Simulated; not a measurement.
The system is LaS.

```
La S
1.0
     0.00000    2.92700    2.92700
     2.92700    0.00000    2.92700
     2.92700    2.92700    0.00000
La S
1 1
Direct
  0.00000 0.00000 0.00000
  0.50000 0.50000 0.50000
```

```yaml
Program: an electronic-structure code
Task: relaxation of cell and atoms
Functional: RPBE
Dispersion: D3(BJ)
Potentials_or_basis: all-electron LAPW, scalar-relativistic
Basis_error_allowed: 0.001 eV/atom
k_mesh: 8 × 8 × 8
Occupations: fermi-dirac, width 0.05 eV
Spin: no spin polarisation
```

At the start: volume 25.08 Å³/atom.

How do energy, volume and symmetry change on relaxing?

Over 6 steps the energy falls by 351.2 meV/atom and the volume is 20.33 Å³/atom (-18.9 %); space group Fm-3m (No. 225, to 0.05 Å).

Step by step:
```tsv
step	energy change (eV)	largest force (eV/Å)	volume (Å³)
1	0.0000	0.0000	50.15
2	-0.6376	0.0000	43.17
3	-0.6863	0.0000	39.50
4	-0.7023	0.0000	40.74
5	-0.7023	0.0000	40.66
6	-0.7023	0.0000	40.66
```

Final structure:
```
La S
1.0
     0.00000    2.72926    2.72926
     2.72926    0.00000    2.72926
     2.72926    2.72926    0.00000
La S
1 1
Direct
  0.00000 0.00000 0.00000
  0.50000 0.50000 0.50000
```

Caveat: the volume moved by over 15 %; the volume moved by -19 % from the deposited cell, more than functionals usually miss.

The RPBE+D3(BJ) cell relaxation behind this (2 atoms in its input) took 13 s of wall time on 2 threads of Arm Neoverse V1, with a peak memory of 0.28 GiB. Command: `dft run input.yaml --threads 2 --pin off --max-ram 6144MiB --backend cpu --events-out ev --progress --plain --runs-dir out`. The host was shared, and the program was a development build.
